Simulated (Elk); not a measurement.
## Convergence of Yb

```yaml
crystal:
  lattice:
    - [-2.15148, 2.15148, 2.15148]
    - [2.15148, -2.15148, 2.15148]
    - [2.15148, 2.15148, -2.15148]
  atoms:
    - { symbol: Yb, position: [0.00000, 0.00000, 0.00000] }
```

The cell is the one relaxed in the Materials Project (mp-71), not relaxed further here; entries there can be hypothetical.

Semilocal functionals without a Hubbard term describe localised f shells poorly; where the shell is localised, the real material differs.

Spin–orbit coupling is left out, though it moves levels of the heavy atoms by tenths of an eV or more.

Sphere radii of the base run: Yb 2.80 bohr.

Computed with DFT, PBE, all-electron APW+lo, Dirac cores, scalar-relativistic bands in Elk 11.2.3 with local patches.

Settings: a Γ-centred 11×11×11 k mesh, Fermi–Dirac smearing of 0.0816 eV, R·Kmax = 8 on the mean sphere radius, lmax = 10, no spin polarisation; no run of a second program bears this one out, and levels, gaps and moments can depend on Elk's basis and start. One setting is then changed at a time.

The energy still moves near the base value, so the base itself isn't converged in absolute energy; differences converge sooner.

| rgkmax | free energy less the base's (meV/atom) | Yb 1s below the Fermi level (eV) | charge in the sphere of Yb (e) | loops | basis size at Γ |
| --- | --- | --- | --- | --- | --- |
| 8.0 (base) | 0.0 | 61167.00 | 68.202 | 19 | 121 |
| 9 | ? | 61167.00 | 68.207 | 20 | 175 |
| 5.5 | ? | 61166.92 | 68.121 | 19 | 77 |
| 7.5 | 99.1 | 61167.00 | 68.196 | 21 | 121 |

(1) Fill in "free energy less the base's (meV/atom)" for the row "9".

(2) Give the missing entry: row "5.5", column "free energy less the base's (meV/atom)".

## Answers

(1) -86.4.

(2) 1751.

Cost: 4 timed runs behind this took 21 to 40 s of wall time each, on one thread of Intel Xeon Platinum 8375C (Ice Lake), where recorded. Launch command of the longest: `OMP_NUM_THREADS=1 elk`. Some hosts were shared with other jobs.
